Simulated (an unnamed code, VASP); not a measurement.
# One calculation of RbCl, two programs

```
Rb Cl
1.0
     3.66626    0.00000    0.00000
     0.00000    3.66626    0.00000
     0.00000    0.00000    3.66626
Rb Cl
1 1
Direct
  0.00000 0.00000 0.00000
  0.50000 0.50000 0.50000
```

Change from the starting cell: volume scaled by 0.9405, crystal datasets.

Alike in both runs: task electric field gradients; functional PBE; k mesh 7 × 7 × 7; occupations fermi-dirac, width 0.02 eV; no spin polarisation.

|  | VASP | unnamed code |
| --- | --- | --- |
| version | VASP 6.6.1 | unnamed code |
| potentials or method | VASP PAW PBE potentials, release 64 (Rb_sv, Cl), cutoff 520 eV | all-electron PAW with datasets made for the crystal, scalar-relativistic |

The unnamed code gave:

- gap on the k mesh at the Fermi level (eV): 6.01
- pressure (GPa): 8.3
- Vzz of the field gradient on the site that differs most (V/Å²): 0.0

Question: Which values does VASP return?

Answer: gap on the k mesh at the Fermi level (eV): 6.01; pressure (GPa): 8.4; Vzz of the field gradient on the site that differs most (V/Å²): 0.0.

The unnamed code ran all-electron here, so the differences hold the error of VASP's frozen core and of both bases. The unnamed code warned: «gradients_without_spin_orbit».

Caveats: an odd mesh through Γ misses points on the zone boundary, where band edges often lie.
